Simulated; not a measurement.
# CoCN (R3m): notebook, part 3 of 3

Earlier steps stand in the parts before.

**5. Projected density of states, PBE+U, collinear spin, ferromagnetic start**

input.yaml reads:

```yaml
crystal:
  lattice:
    - [1.40198823, 0.809438282, 3.6070378002]
    - [-1.40198823, 0.809438282, 3.6070378002]
    - [0.0, -1.618876564, 3.6070378002]
  atoms:
    - { symbol: Co, position: [0.002505, 0.002505, 0.002505], spin: 2.0 }
    - { symbol: "N", position: [0.561834, 0.561834, 0.561834] }
    - { symbol: C, position: [0.44487767, 0.44487767, 0.44487767] }
hamiltonian:
  xc: pbe
  pseudopotentials: { kind: paw }
  hubbard: { sites: [{ species: Co, l: d, u_eff: 3.0 }] }
magnetization:
  spin_polarized: true
kpoints:
  mp_grid: { grid: [11, 11, 11] }
scf:
  occupations: { method: fermi_dirac, width: 0.05 }
  n_extra_bands: 7
output:
  forces: true
  stress: true
  eigenvalues: true
  dos: { projected: true, de: 0.05, nscf_kmesh: { grid: [17, 17, 17] } }
```

The run is started by

```bash
dft run input.yaml --threads 2 --pin off --max-ram 5632MiB --backend cpu --events-out ev --progress --plain --runs-dir out
```

Run time: 4.1 min. Hardware: 2 threads of Arm Neoverse V1, shared host; peak memory 0.99 GiB.

The run converged. Its results:

```
Free energy                          : -5757.7495 eV
Pressure                             : 0.0 GPa
Largest force                        : 0.584 eV/Å
Band gap on the k mesh               : none (metal or under the smearing width)
Net moment                           : 0.00 μB per cell
Absolute moment                      : 0.00 μB per cell
Density of states at the Fermi level : 0.62 states/eV per cell
```

Forces in eV/Å, atoms in the order of the input:
```
Co   0.000  0.000 -0.101
N    0.000  0.000 -0.483
C    0.000  0.000  0.584
```

Stress tensor (GPa, compression positive):
```
 2.47  0.00  0.00
 0.00  2.47  0.00
 0.00  0.00 -4.84
```

Levels at points of the mesh, in eV from the Fermi level:
Spin up:
| k point | band 11 | band 12 | band 13 | band 14 | band 15 | band 16 |
| --- | --- | --- | --- | --- | --- | --- |
| (0.00, 0.00, 0.00) | -2.32 | -2.22 | -1.61 | -1.61 | 6.61 | 6.61 |
Spin down:
```
           k point  band 11  band 12  band 13  band 14  band 15  band 16
(0.00, 0.00, 0.00)    -2.32    -2.22    -1.61    -1.61     6.61     6.61
```

States per cell in windows of 0.5 eV (zero at the Fermi level; states under -8 eV left out):
| from (eV) | up | down | Co 3d up | Co 3d down | C 2p up | C 2p down | N 2p up | N 2p down |
| --- | --- | --- | --- | --- | --- | --- | --- | --- |
| -8.0 | 0.25 | 0.25 | 0.03 | 0.03 | 0.08 | 0.08 | 0.11 | 0.11 |
| -7.5 | 0.28 | 0.28 | 0.04 | 0.04 | 0.08 | 0.08 | 0.13 | 0.13 |
| -7.0 | 0.16 | 0.16 | 0.03 | 0.03 | 0.04 | 0.04 | 0.06 | 0.06 |
| -6.5 | 0.65 | 0.65 | 0.16 | 0.16 | 0.22 | 0.22 | 0.19 | 0.19 |
| -6.0 | 0.39 | 0.39 | 0.10 | 0.10 | 0.11 | 0.11 | 0.14 | 0.14 |
| -5.5 | 0.35 | 0.35 | 0.09 | 0.09 | 0.09 | 0.09 | 0.15 | 0.15 |
| -5.0 | 0.44 | 0.44 | 0.13 | 0.13 | 0.11 | 0.11 | 0.19 | 0.19 |
| -4.5 | 0.23 | 0.23 | 0.07 | 0.07 | 0.05 | 0.05 | 0.10 | 0.10 |
| -4.0 | 0.19 | 0.19 | 0.10 | 0.10 | 0.03 | 0.03 | 0.05 | 0.05 |
| -3.5 | 0.60 | 0.60 | 0.46 | 0.46 | 0.05 | 0.05 | 0.07 | 0.07 |
| -3.0 | 0.42 | 0.42 | 0.36 | 0.36 | 0.03 | 0.03 | 0.02 | 0.02 |
| -2.5 | 1.01 | 1.01 | 0.84 | 0.84 | 0.08 | 0.08 | 0.06 | 0.06 |
| -2.0 | 0.55 | 0.55 | 0.45 | 0.45 | 0.04 | 0.04 | 0.05 | 0.05 |
| -1.5 | 0.54 | 0.54 | 0.44 | 0.44 | 0.04 | 0.04 | 0.05 | 0.05 |
| -1.0 | 0.51 | 0.51 | 0.35 | 0.35 | 0.08 | 0.08 | 0.06 | 0.06 |
| -0.5 | 0.25 | 0.25 | 0.13 | 0.13 | 0.05 | 0.05 | 0.05 | 0.05 |
| 0.0 | 0.38 | 0.38 | 0.19 | 0.19 | 0.08 | 0.08 | 0.08 | 0.08 |
| 0.5 | 0.46 | 0.46 | 0.22 | 0.22 | 0.08 | 0.08 | 0.13 | 0.13 |
| 1.0 | 0.14 | 0.14 | 0.07 | 0.07 | 0.02 | 0.02 | 0.04 | 0.04 |
| 1.5 | 0.00 | 0.00 | 0.00 | 0.00 | 0.00 | 0.00 | 0.00 | 0.00 |
| 2.0 | 0.21 | 0.21 | 0.11 | 0.11 | 0.04 | 0.04 | 0.02 | 0.02 |
| 2.5 | 0.30 | 0.30 | 0.12 | 0.12 | 0.09 | 0.09 | 0.04 | 0.04 |
| 3.0 | 0.37 | 0.37 | 0.13 | 0.13 | 0.13 | 0.13 | 0.06 | 0.06 |
| 3.5 | 0.21 | 0.21 | 0.05 | 0.05 | 0.09 | 0.09 | 0.04 | 0.04 |
| 4.0 | 0.20 | 0.20 | 0.04 | 0.04 | 0.10 | 0.10 | 0.05 | 0.05 |
| 4.5 | 0.24 | 0.24 | 0.04 | 0.04 | 0.12 | 0.12 | 0.06 | 0.06 |
| 5.0 | 0.20 | 0.20 | 0.04 | 0.04 | 0.10 | 0.10 | 0.05 | 0.05 |
| 5.5 | 0.17 | 0.17 | 0.03 | 0.03 | 0.09 | 0.09 | 0.05 | 0.05 |
| 6.0 | 0.10 | 0.10 | 0.02 | 0.02 | 0.05 | 0.05 | 0.03 | 0.03 |
| 6.5 | 0.00 | 0.00 | 0.00 | 0.00 | 0.00 | 0.00 | 0.00 | 0.00 |
| 7.0 | 0.00 | 0.00 | 0.00 | 0.00 | 0.00 | 0.00 | 0.00 | 0.00 |
| 7.5 | 0.01 | 0.01 | 0.00 | 0.00 | 0.00 | 0.00 | 0.00 | 0.00 |

Eigenvalues of the final occupation matrices:
| site | spin | trace | eigenvalues |
| --- | --- | --- | --- |
| site 1 | 1 | 3.86 | 0.55 0.55 0.90 0.90 0.96 |
| site 1 | 2 | 3.86 | 0.55 0.55 0.90 0.90 0.96 |

Caveat: the magnetic or orbital state may not be the lowest; the starting moments collapsed, and a magnetic state may lie lower; the pressure holds a Pulay correction of +0.6 GPa for the finite cutoff; the density of states is complete only up to the lowest level of the last band computed; the starting moments weren't kept. The state reached can hang on the start; a lower one may exist.

**6. Projected density of states, PBE+U, collinear spin, ferromagnetic start**

input.yaml, as its differences from that of step 5:

```diff
@@ -12,3 +12,3 @@
   pseudopotentials: { kind: paw }
-  hubbard: { sites: [{ species: Co, l: d, u_eff: 3.0 }] }
+  hubbard: { sites: [{ species: Co, l: d, u_eff: 5.0 }] }
 magnetization:
@@ -25 +25,5 @@
   dos: { projected: true, de: 0.05, nscf_kmesh: { grid: [17, 17, 17] } }
+  write_density: true
+  write_potential: true
+  elf: true
+  volumetric_format: npy
```

Potentials or basis: built-in PAW.

The run is started by

```bash
dft run input.yaml --threads 2 --pin off --max-ram 5632MiB --backend cpu --events-out ev --progress --plain --runs-dir out
```

Run time: 2 min. Hardware: 2 threads of Arm Neoverse V1, shared host; peak memory 1.3 GiB.

It converged, with:

- Free energy: -5756.4519 eV
- Pressure: 24.4 GPa
- Largest force: 4.995 eV/Å
- Band gap on the k mesh: none (metal or under the smearing width)
- Net moment: 1.93 μB per cell
- Absolute moment: 1.95 μB per cell
- Site moments: Co +1.55; N +0.07; C +0.03 μB
- Density of states at the Fermi level: 0.60 states/eV per cell

Forces on the atoms (eV/Å):
```
Co   0.000  0.000 -0.593
N    0.000  0.000 -4.401
C    0.000  0.000  4.995
```

Stress tensor (GPa, compression positive):
```
30.89  0.00  0.00
 0.00 30.89  0.00
 0.00  0.00 11.40
```

Levels at points of the mesh, in eV from the Fermi level:
Spin up:
```tsv
k point	band 12	band 13	band 14	band 15	band 16	band 17
(0.00, 0.00, 0.00)	-3.44	-2.48	-2.48	5.93	5.93	10.25
```
Spin down:
```csv
k point,band 9,band 10,band 11,band 12,band 13,band 14,band 15,band 16
"(0.00, 0.00, 0.00)",-2.65,-2.32,-2.25,-2.25,-0.07,-0.07,7.61,7.61
```

States per cell in windows of 0.5 eV (zero at the Fermi level; states under -8 eV left out):
```
from (eV)    up  down  Co 3d down  Co 3d up  C 2p down  N 2p down  N 2p up  C 2p up
     -8.0  0.37  0.23        0.03      0.13       0.07       0.10     0.11     0.09
     -7.5  0.37  0.25        0.03      0.15       0.07       0.11     0.11     0.09
     -7.0  0.51  0.18        0.02      0.17       0.05       0.08     0.16     0.14
     -6.5  0.51  0.29        0.05      0.22       0.10       0.10     0.16     0.11
     -6.0  0.54  0.50        0.11      0.29       0.17       0.15     0.14     0.10
     -5.5  0.22  0.45        0.10      0.13       0.14       0.16     0.05     0.03
     -5.0  0.53  0.37        0.10      0.39       0.10       0.15     0.07     0.04
     -4.5  0.73  0.33        0.10      0.56       0.08       0.14     0.08     0.06
     -4.0  1.07  0.38        0.14      0.91       0.08       0.15     0.07     0.07
     -3.5  0.51  0.56        0.41      0.40       0.05       0.08     0.06     0.04
     -3.0  0.38  0.53        0.43      0.26       0.04       0.05     0.07     0.05
     -2.5  0.43  0.82        0.68      0.21       0.06       0.07     0.12     0.08
     -2.0  0.28  0.49        0.37      0.12       0.04       0.07     0.09     0.05
     -1.5  0.32  0.42        0.32      0.12       0.03       0.06     0.08     0.07
     -1.0  0.45  0.07        0.06      0.17       0.00       0.01     0.13     0.09
     -0.5  0.31  0.05        0.03      0.13       0.02       0.00     0.09     0.05
      0.0  0.02  0.46        0.21      0.01       0.15       0.08     0.00     0.00
      0.5  0.09  0.49        0.25      0.03       0.12       0.08     0.02     0.03
      1.0  0.15  0.42        0.17      0.04       0.13       0.09     0.04     0.05
      1.5  0.24  0.26        0.10      0.06       0.08       0.07     0.06     0.08
      2.0  0.28  0.18        0.07      0.06       0.05       0.05     0.06     0.11
      2.5  0.19  0.11        0.05      0.03       0.02       0.04     0.05     0.10
      3.0  0.19  0.03        0.02      0.02       0.00       0.01     0.05     0.10
      3.5  0.19  0.01        0.01      0.02       0.00       0.00     0.05     0.10
      4.0  0.22  0.33        0.21      0.02       0.07       0.02     0.07     0.12
      4.5  0.20  0.55        0.33      0.02       0.10       0.05     0.06     0.11
      5.0  0.17  0.35        0.19      0.02       0.07       0.05     0.05     0.09
      5.5  0.06  0.28        0.12      0.01       0.08       0.05     0.02     0.03
      6.0  0.00  0.22        0.08      0.00       0.08       0.05     0.00     0.00
      6.5  0.00  0.17        0.06      0.00       0.07       0.04     0.00     0.00
      7.0  0.00  0.09        0.03      0.00       0.04       0.02     0.00     0.00
      7.5  0.01  0.01        0.00      0.00       0.00       0.00     0.00     0.00
```

Eigenvalues of the final occupation matrices:
```
  site  spin  trace               eigenvalues
site 1     1   4.61  0.84 0.84 0.98 0.98 0.98
site 1     2   3.02  0.17 0.17 0.87 0.87 0.94
```

Caveat: the magnetic or orbital state may not be the lowest; the pressure holds a Pulay correction of +0.7 GPa for the finite cutoff; a cell with one magnetic atom can't hold antiferromagnetic order, which such compounds often take; forces of over 1 eV/Å show positions far from the minimum, so gaps and moduli don't describe the material at rest; the density of states is complete only up to the lowest level of the last band computed. The state reached can hang on the start; a lower one may exist.
